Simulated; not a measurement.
Superlattices of relaxed bulk Ta (Im-3m, 17.65 Å³/atom, gap on the mesh 0.00 eV) and Ti in the same structure; m/n counts planes of the exchanged element, first for Ta. Cell and atoms are relaxed, and the formation energy counts from both relaxed end members.

Computed with DFT PBEsol, scalar-relativistic, plane waves, PAW.

Cutoff 420 eV, Gaussian smearing of 0.10 eV, energies at zero smearing, symmetry of each start kept, no spin polarisation.

```json
{"start": "2/1 along [001]", "atoms": "3", "k mesh": "12×12×12", "formation energy (meV/atom)": "34.4", "volume (Å³/atom)": "17.25"}
{"start": "3/3 along [111]", "atoms": "6", "k mesh": "9×9×6", "formation energy (meV/atom)": "11.5", "volume (Å³/atom)": "17.03"}
{"start": "4/2 along [110]", "atoms": "6", "k mesh": "14×14×4", "formation energy (meV/atom)": "6.1", "volume (Å³/atom)": "17.34"}
{"start": "2/2 along [001]", "atoms": "4", "k mesh": "12×12×6", "formation energy (meV/atom)": "15.3", "volume (Å³/atom)": "17.13"}
```

Zero in every row: gap on the mesh (eV).

Spin-orbit coupling is left out, which matters for the bands of heavy elements. Spin polarisation was left out, and a magnetic state may lie lower.

Small energy differences in metals hang on the k mesh (about 10 mJ/m² or 1 to 2 meV/atom on the mesh of the relaxation).

Cost: 4 runs of about 4.6 core-minutes in all, on Intel Xeon 6975P-C (Granite Rapids) (shared hosts).